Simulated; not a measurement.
# CsPbI3: single points about a listed cell

Aim: see how energy, forces, stress and gap of CsPbI3 answer to distortions that keep the symmetry. Nothing is relaxed unless a step says so.

Method: DFT PBEsol, scalar-relativistic, plane waves, PAW.

**What is known from experiment.**

Two phases of CsPbI₃ share the space group Pnma: the γ perovskite, which is metastable at room temperature, and the non-perovskite δ phase, which is stable there. A calculation has to start from the right structure, since the space group alone does not tell them apart.

For the γ phase, three sets of lattice constants are given here in the standard Pnma order a, b, c. Crystallites in a ZIF-62 glass composite sintered at 350 °C gave 8.832, 12.485 and 8.651 Å, from a fit to the X-ray pair distribution function [3]. An earlier measurement on powder quenched rapidly from 347 °C under nitrogen is quoted as 8.856, 12.472 and 8.577 Å [1]. A 140 nm film on glass, spin-coated with EuCl₃ and quenched from 350 °C, gave 8.790, 12.433 and 8.581 Å at 303 K by Rietveld refinement, with a cell volume of 937.78 Å³ [1]. Source [1] prints its cells with the long axis as c, which corresponds to the permuted setting Pnam.

The three sets differ by up to 0.07 Å along an axis. The europium and the film form may both contribute, and for the undoped compound the quenched powder is a closer match than the film. Thermal expansion makes the 303 K cell larger than a static one.

For the δ phase, the same fit to the composite gave a = 10.457, b = 4.795 and c = 17.773 Å [3]. A narrow ¹³³Cs magic-angle-spinning NMR peak near 260 ppm, relative to caesium nitrate, was attributed to this phase in an unsintered mixture with ZIF-62 glass [3]. A computed shielding must be put on the same reference scale first.

A 200 nm polycrystalline perovskite film on glass shows a small peak at 752 nm, about 1.6 eV, on a broad absorption band at room temperature [2]. This is a peak position, not a fitted band gap, and it lies below the gap of roughly 1.7 eV usually found for the γ phase, so it should not be used to judge a computed gap.

Sources

[1] "X-ray Investigation of CsPbI3:EuCl3 Infiltrated into Gig-Lox TiO2 Spongy Layers for Perovskite Solar Cells Applications" (2023, doi:10.3390/nano13222910)
[2] "Outstanding nonlinear optical properties of all-inorganic perovskite CsPbX3 (X=Cl, Br, I) precursor solutions and polycrystalline films" (2023, doi:10.1016/j.isci.2023.108514)
[3] "Interfacial alloying between lead halide perovskite crystals and hybrid glasses" (2023, doi:10.1038/s41467-023-43247-6)

This is context; the session makes no direct comparison.

### 1 The system as given

It takes space group Pnma (No. 62, orthorhombic). The conventional cell has a = 10.450 Å, b = 4.796 Å, c = 17.760 Å, α = 90.00°, β = 90.00°, γ = 90.00°. Cs (site symmetry m) has 9 I at 3.88 to 4.13 Å as nearest neighbours. Pb (site symmetry m) has 6 I at 3.05 to 3.41 Å as nearest neighbours. I (site symmetry m) is surrounded by 3 Pb at 3.26 to 3.41 Å and 2 Cs at 4.00 to 4.13 Å. I (site symmetry m) is surrounded by 1 Pb at 3.05 Å and 4 Cs at 3.88 to 3.90 Å. I (site symmetry m) has 2 Pb at 3.23 Å and 3 Cs at 3.93 to 4.01 Å as nearest neighbours.

As a file:

```cif
data_structure
_symmetry_space_group_name_H-M 'Pnma'
_symmetry_Int_Tables_number 62
_cell_length_a 10.4500
_cell_length_b 4.7965
_cell_length_c 17.7602
_cell_angle_alpha 90.000
_cell_angle_beta 90.000
_cell_angle_gamma 90.000
_cell_volume 890.20
loop_
_atom_site_label
_atom_site_type_symbol
_atom_site_symmetry_multiplicity
_atom_site_Wyckoff_symbol
_atom_site_fract_x
_atom_site_fract_y
_atom_site_fract_z
_atom_site_occupancy
Cs1 Cs 4 c 0.58430 0.25000 0.17092 1
Pb1 Pb 4 c 0.66034 0.75000 0.43800 1
I1 I 4 c 0.46809 0.25000 0.38549 1
I2 I 4 c 0.79913 0.75000 0.28721 1
I3 I 4 c 0.83673 0.25000 0.50160 1
```

The structure comes from the Crystallography Open Database.

### 2 A first look at the start

Contents of input.yaml:

```yaml
crystal:
  lattice:
    - [10.45, 0.0, 0.0]
    - [0.0, 4.7965, 0.0]
    - [0.0, 0.0, 17.7602]
  atoms:
    - { symbol: Cs, position: [0.5843, 0.25, 0.17092] }
    - { symbol: Cs, position: [0.9157, 0.75, 0.67092] }
    - { symbol: Cs, position: [0.0843, 0.25, 0.32908] }
    - { symbol: Cs, position: [0.4157, 0.75, 0.82908] }
    - { symbol: Pb, position: [0.66034, 0.75, 0.438] }
    - { symbol: Pb, position: [0.83966, 0.25, 0.938] }
    - { symbol: Pb, position: [0.16034, 0.75, 0.062] }
    - { symbol: Pb, position: [0.33966, 0.25, 0.562] }
    - { symbol: I, position: [0.46809, 0.25, 0.38549] }
    - { symbol: I, position: [0.03191, 0.75, 0.88549] }
    - { symbol: I, position: [0.96809, 0.25, 0.11451] }
    - { symbol: I, position: [0.53191, 0.75, 0.61451] }
    - { symbol: I, position: [0.79913, 0.75, 0.28721] }
    - { symbol: I, position: [0.70087, 0.25, 0.78721] }
    - { symbol: I, position: [0.29913, 0.75, 0.21279] }
    - { symbol: I, position: [0.20087, 0.25, 0.71279] }
    - { symbol: I, position: [0.83673, 0.25, 0.5016] }
    - { symbol: I, position: [0.66327, 0.75, 0.0016] }
    - { symbol: I, position: [0.33673, 0.25, 0.9984] }
    - { symbol: I, position: [0.16327, 0.75, 0.4984] }
basis:
  ecutwfc: 420
kpoints:
  mp_grid: { grid: [2, 4, 1] }
hamiltonian:
  xc: pbesol
scf:
  occupations: { method: gaussian, width: 0.1 }
output:
  forces: true
  stress: true
  eigenvalues: true
```

Started as:

```console
$ dft run input.yaml --threads 4 --pin off --max-ram 11264MiB --backend cpu --events-out ev --progress --plain --runs-dir out
```

Output, shortened:

```text
Warning: RAYON_NUM_THREADS=4 ignored (pool sized by the plan → 4); use --threads N
[...]
Pseudopotentials: kind: paw
Pseudopotential: Cs, paw, valence charge 9, recommended cutoff 420 eV (normal), Cs.paw
Pseudopotential: Pb, paw, valence charge 14, recommended cutoff 420 eV (normal), Pb.paw
Pseudopotential: I, paw, valence charge 17, recommended cutoff 420 eV (normal), I.paw
Functional definition: PBEsol
[...]
Crystal: 20 atoms, lattice volume = 890.202 Å³
Basis set: ecut = 420 eV, 17361 PW (Γ), exchange–correlation on 144×72×240 points (8 copies of the dense FFT grid, shifted against one another)
Bands: 178, of which v1, the nominal top of the filled ones, is band 148 counted from 1 (147 counted from 0)
Symmetry: 8 space group operations
Space group: Pnma (ITA 62), of the structure as read, at distance tolerance 9.6e-5 Å
k-points: 6 of 8
[...]
SCF iter   1: F=—  HF=-158570.725298 eV  |F-HF|=—  |Δ(HF+E_count)|=         —  Δρ=1.69e-3  dr2=4.57e-2  ethr=1.77e-3  ⟨swp⟩=10.8  Hψ=5095  notcnv=0  defer=3
[...]
SCF iter   8: F=-158570.709709 eV  HF=-158570.709709 eV  |F-HF|=1.22e-9  |Δ(HF+E_count)|=   1.57e-7  Δρ=1.16e-6  dr2=1.54e-8  ethr=3.38e-11  ⟨swp⟩=12.8  Hψ=4794  notcnv=0
[...]
SCF converged after 8 iterations
Free energy (F): -158570.709709 eV
[...]
E sigma→0 (E₀):  -158570.709709 eV
Fermi energy:    5.681831 eV
[...]
--- Forces (eV/Å), atoms counted from 1 ---
  atom   1  Cs    -0.01389741    -0.00000000     0.00743545
  atom   2  Cs     0.01389741     0.00000000     0.00743545
  atom   3  Cs    -0.01389741    -0.00000000    -0.00743545
  atom   4  Cs     0.01389741     0.00000000    -0.00743545
  atom   5  Pb    -0.05707341    -0.00000000     0.09396893
  atom   6  Pb     0.05707341    -0.00000000     0.09396893
  atom   7  Pb    -0.05707341     0.00000000    -0.09396893
  atom   8  Pb     0.05707341     0.00000000    -0.09396893
[...]
--- Stress (GPa, compression-positive) ---
       -0.255559      -0.000000       0.000000
       -0.000000      -0.306818      -0.000000
        0.000000      -0.000000      -0.214317
  P = ⅓ Tr σ = -0.2589 GPa (-2.589 kbar)
--- Band table (eV; the first three rows and the last of 6) ---
[...]
```

Wall time 22 s (4 threads of Arm Neoverse V1, shared host); peak memory 3.4 GiB.

From the probe: pressure -0.3 GPa, largest force 0.11 eV/Å, gap on this mesh 2.47 eV. By this gap the next run takes a mesh of 4×6×2 and a smearing of 0.02 eV.

### 3 Reference: the cell as listed

input.yaml: that of step 2 with these lines changed.

```diff
@@ -29,3 +29,3 @@
 kpoints:
-  mp_grid: { grid: [2, 4, 1] }
+  mp_grid: { grid: [4, 6, 2] }
 hamiltonian:
@@ -33,3 +33,3 @@
 scf:
-  occupations: { method: gaussian, width: 0.1 }
+  occupations: { method: gaussian, width: 0.02 }
 output:
@@ -38 +38,6 @@
   eigenvalues: true
+  populations: true
+  write_density: true
+  write_potential: true
+  elf: true
+  volumetric_format: npy
```

Started as:

```console
$ dft run input.yaml --threads 4 --pin off --max-ram 11264MiB --backend cpu --events-out ev --progress --plain --runs-dir out
```

Output, shortened:

```text
Warning: RAYON_NUM_THREADS=4 ignored (pool sized by the plan → 4); use --threads N
[...]
[... 5 set-up lines as earlier in the session ...]
[...]
Crystal: 20 atoms, lattice volume = 890.202 Å³
Basis set: ecut = 420 eV, 17361 PW (Γ), exchange–correlation on 144×72×240 points (8 copies of the dense FFT grid, shifted against one another)
Bands: 178, of which v1, the nominal top of the filled ones, is band 148 counted from 1 (147 counted from 0)
[... 2 set-up lines as earlier in the session ...]
k-points: 24 of 48
[...]
  atom   6  Pb     0.05850938    -0.00000000     0.09487607
  atom   7  Pb    -0.05850938     0.00000000    -0.09487607
  atom   8  Pb     0.05850938    -0.00000000    -0.09487607
[...]
--- Stress (GPa, compression-positive) ---
       -0.262231       0.000000       0.000000
        0.000000      -0.320546       0.000000
        0.000000       0.000000      -0.212758
  P = ⅓ Tr σ = -0.2652 GPa (-2.652 kbar)
--- Band table (eV; the first three rows and the last of 24) ---
[...]
--- Löwdin populations: 20 sites ---
  site symbol       q [e]
     0     Cs      8.2949
     1     Cs      8.2949
     2     Cs      8.2949
     3     Cs      8.2949
     4     Pb     13.6141
     5     Pb     13.6141
     6     Pb     13.6141
     7     Pb     13.6141
     8      I     17.2316
     9      I     17.2316
    10      I     17.2316
    11      I     17.2316
    12      I     17.3953
    13      I     17.3953
    14      I     17.3953
    15      I     17.3953
    16      I     17.3132
    17      I     17.3132
    18      I     17.3132
    19      I     17.3132
  spilling = 0.002039 (of n_electrons = 296.000000)
```

Wall time 2.2 min (4 threads of Arm Neoverse V1, shared host); peak memory 4.6 GiB.

Per atom:

| atom | Löwdin electrons |
| --- | --- |
| Cs1 | 8.29 |
| Cs2 | 8.29 |
| Cs3 | 8.29 |
| Cs4 | 8.29 |
| Pb5 | 13.61 |
| Pb6 | 13.61 |
| Pb7 | 13.61 |
| Pb8 | 13.61 |
| I9 | 17.23 |
| I10 | 17.23 |
| I11 | 17.23 |
| I12 | 17.23 |
| I13 | 17.40 |
| I14 | 17.40 |
| I15 | 17.40 |
| I16 | 17.40 |
| I17 | 17.31 |
| I18 | 17.31 |
| I19 | 17.31 |
| I20 | 17.31 |

The Löwdin counts miss 0.60 of the 296 electrons, which the atomic orbitals do not span, so they are no charges.

Density in the ac plane at y = 0.250 (fractional), which holds Cs and Pb and I.

Ten even steps from '0' (0.01 e/Å³) to '9' (16.34 e/Å³):
```
00000000000140
00000000000010
00000000000000
00000000018000
00010000001000
00180000000000
00000000000000
00000100000000
00002400000000
00000000000390
00000000000000
00000045000000
00000011000000
00000000000000
00000000000000
00000000000000
10000000000001
60000000000004
00000000000000
00003900000000
```
Columns run along a and rows up along c, over one cell in 14 and 20 even steps from the bottom left corner. Atoms in the plane (fractional): Cs at (0.58, 0.17), Cs at (0.08, 0.33), Pb at (0.84, 0.94), Pb at (0.34, 0.56), I at (0.47, 0.39), I at (0.97, 0.11), I at (0.70, 0.79), I at (0.20, 0.71), I at (0.84, 0.50), I at (0.34, 1.00).

ELF in the same plane.

Ten even steps from '0' (0.01) to '9' (0.90):
```
10077783003204
00016630012434
00000000687510
01576001852660
08758601775860
18526600157600
06876100000000
00124340001663
30032041007778
50013421018437
10000487606779
38702832720340
92960866820002
96960277200001
16400001640000
72000019696027
68200029296086
27203403870283
76057782000047
10184275001342
```
Columns run along a and rows up along c, over one cell in 14 and 20 even steps from the bottom left corner. Atoms in the plane (fractional): Cs at (0.58, 0.17), Cs at (0.08, 0.33), Pb at (0.84, 0.94), Pb at (0.34, 0.56), I at (0.47, 0.39), I at (0.97, 0.11), I at (0.70, 0.79), I at (0.20, 0.71), I at (0.84, 0.50), I at (0.34, 1.00).

Both are smooth fields of the valence electrons: close to the nuclei they are not physical.

Outside the cores ELF peaks at 0.81 beside I, off the lines to its neighbours, 1.3 Å from I.

### 4 Strain and moves within the space group

Against the listed cell: strain xx, yy, zz, yz, xz, xy = +0.7, -1.8, -9.6, +0.0, +0.0, +0.0 %; atoms moved by 0.15 Å root mean square, at most 0.25 Å.

Contents of input.yaml:

```yaml
crystal:
  lattice:
    - [10.5197015, 0.0, 0.0]
    - [0.0, 4.7111223, 0.0]
    - [0.0, 0.0, 16.062857686]
  atoms:
    - { symbol: Cs, position: [0.5871172726, 0.25, 0.1728414548] }
    - { symbol: Cs, position: [0.9128827274, 0.75, 0.6728414548] }
    - { symbol: Cs, position: [0.0871172726, 0.25, 0.3271585452] }
    - { symbol: Cs, position: [0.4128827274, 0.75, 0.8271585452] }
    - { symbol: Pb, position: [0.6802074695, 0.75, 0.4455588711] }
    - { symbol: Pb, position: [0.8197925305, 0.25, 0.9455588711] }
    - { symbol: Pb, position: [0.1802074695, 0.75, 0.0544411289] }
    - { symbol: Pb, position: [0.3197925305, 0.25, 0.5544411289] }
    - { symbol: I, position: [0.4742052814, 0.25, 0.3925880961] }
    - { symbol: I, position: [0.0257947186, 0.75, 0.8925880961] }
    - { symbol: I, position: [0.9742052814, 0.25, 0.1074119039] }
    - { symbol: I, position: [0.5257947186, 0.75, 0.6074119039] }
    - { symbol: I, position: [0.792034555, 0.75, 0.2830294459] }
    - { symbol: I, position: [0.707965445, 0.25, 0.7830294459] }
    - { symbol: I, position: [0.292034555, 0.75, 0.2169705541] }
    - { symbol: I, position: [0.207965445, 0.25, 0.7169705541] }
    - { symbol: I, position: [0.8465136701, 0.25, 0.5066055632] }
    - { symbol: I, position: [0.6534863299, 0.75, 0.0066055632] }
    - { symbol: I, position: [0.3465136701, 0.25, 0.9933944368] }
    - { symbol: I, position: [0.1534863299, 0.75, 0.4933944368] }
basis:
  ecutwfc: 420
kpoints:
  mp_grid: { grid: [4, 6, 2] }
hamiltonian:
  xc: pbesol
scf:
  occupations: { method: gaussian, width: 0.02 }
output:
  forces: true
  stress: true
  eigenvalues: true
```

Started as:

```console
$ dft run input.yaml --threads 4 --pin off --max-ram 11264MiB --backend cpu --events-out ev --progress --plain --runs-dir out
```

Output, shortened:

```text
Warning: RAYON_NUM_THREADS=4 ignored (pool sized by the plan → 4); use --threads N
[...]
[... 5 set-up lines as earlier in the session ...]
[...]
Crystal: 20 atoms, lattice volume = 796.069 Å³
Basis set: ecut = 420 eV, 15513 PW (Γ), exchange–correlation on 144×64×216 points (8 copies of the dense FFT grid, shifted against one another)
Bands: 178, of which v1, the nominal top of the filled ones, is band 148 counted from 1 (147 counted from 0)
[... 1 set-up line as earlier in the session ...]
Space group: Pnma (ITA 62), of the structure as read, at distance tolerance 9.3e-5 Å
k-points: 24 of 48
[...]
SCF converged after 8 iterations
Free energy (F): -158569.184669 eV
[...]
E sigma→0 (E₀):  -158569.184669 eV
Fermi energy:    6.982530 eV
[...]
--- Forces (eV/Å), atoms counted from 1 ---
  atom   1  Cs    -0.21627200     0.00000000     0.18616018
  atom   2  Cs     0.21627200     0.00000000     0.18616018
  atom   3  Cs    -0.21627200    -0.00000000    -0.18616018
  atom   4  Cs     0.21627200    -0.00000000    -0.18616018
  atom   5  Pb    -0.73052200     0.00000000     0.14578294
  atom   6  Pb     0.73052200     0.00000000     0.14578294
  atom   7  Pb    -0.73052200    -0.00000000    -0.14578294
  atom   8  Pb     0.73052200    -0.00000000    -0.14578294
[...]
--- Stress (GPa, compression-positive) ---
        1.919313       0.000000      -0.000000
        0.000000       1.887557       0.000000
       -0.000000       0.000000       5.737801
  P = ⅓ Tr σ = 3.1816 GPa (31.816 kbar)
--- Band table (eV; the first three rows and the last of 24) ---
[...]
```

Run time: 72 s. Hardware: 4 threads of Arm Neoverse V1, shared host; peak memory 4.4 GiB.

### 5 Summary of results

```
step                                     case  energy (meV/atom)  pressure (GPa)  largest force (eV/Å)  gap on the mesh (eV)
                                  listed cell                  0            -0.3                  0.11                  2.41
   4  strain and moves within the space group              +76.9             3.2                  1.17                  2.05
```

Energies are counted from the listed cell, with the smearing taken to zero. 

What this shows: At the listed geometry the pressure is -0.3 GPa and the largest force 0.11 eV/Å: not this functional's equilibrium. No comparable point lies below the listed cell. These runs have no spin-orbit coupling; with I, Pb it would split and shift bands.

These are semilocal Kohn-Sham gaps, which aren't the measured quantity.
